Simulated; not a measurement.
**Cost of a DFT run on LuPO₄**

```yaml
crystal:
  lattice:
    - [-3.41475, 3.41475, 2.99905]
    - [3.41475, -3.41475, 2.99905]
    - [3.41475, 3.41475, -2.99905]
  atoms:
    - { symbol: Lu, position: [0.75, 0.25, 0.5] }
    - { symbol: Lu, position: [0.0, 0.0, 0.0] }
    - { symbol: P, position: [0.5, 0.5, 0.0] }
    - { symbol: P, position: [0.25, 0.75, 0.5] }
    - { symbol: O, position: [0.5199, 0.3431, 0.1768] }
    - { symbol: O, position: [0.0931, 0.4163, 0.3232] }
    - { symbol: O, position: [0.1663, 0.3431, 0.8232] }
    - { symbol: O, position: [0.0931, 0.7699, 0.6768] }
    - { symbol: O, position: [0.2301, 0.9069, 0.3232] }
    - { symbol: O, position: [0.6569, 0.4801, 0.8232] }
    - { symbol: O, position: [0.5837, 0.9069, 0.6768] }
    - { symbol: O, position: [0.6569, 0.8337, 0.1768] }
kpoints:
  mp_grid: { grid: [5, 5, 5] }
scf:
  occupations: { method: fermi_dirac, width: 0.02 }
hamiltonian:
  xc: pbe
  pseudopotentials: { kind: paw, frozen_core: stored }
output:
  forces: true
  stress: true
  populations: true
  efg: { quadrupole_moments_barn: { Lu: 3.49, O: -0.02558 } }
  write_density: true
  write_potential: true
  elf: true
  volumetric_format: npy
relax:
  f_tol: 0.02
  max_steps: 60
```

```sh
dft run input.yaml --threads 1 --pin off --max-ram 3072MiB --backend cpu --events-out ev --progress --plain --runs-dir out
```

It runs on 1 thread of AMD EPYC 9R45 (Zen 5) (x86_64; 16 cores open to the job, memory cap 3.0 GiB, no GPU), a shared host with a load of 0.3 a core.

Task: Estimate the wall time and the peak memory.

Result: About 15 s of wall time (15 s of CPU time) and 0.55 GiB. The run holds 108 valence electrons in 66 bands, about 2783 plane waves a k-point and 18 irreducible k-points, and took 22 SCF iterations, over 4 ionic steps. Times on a shared host vary by tens of per cent.
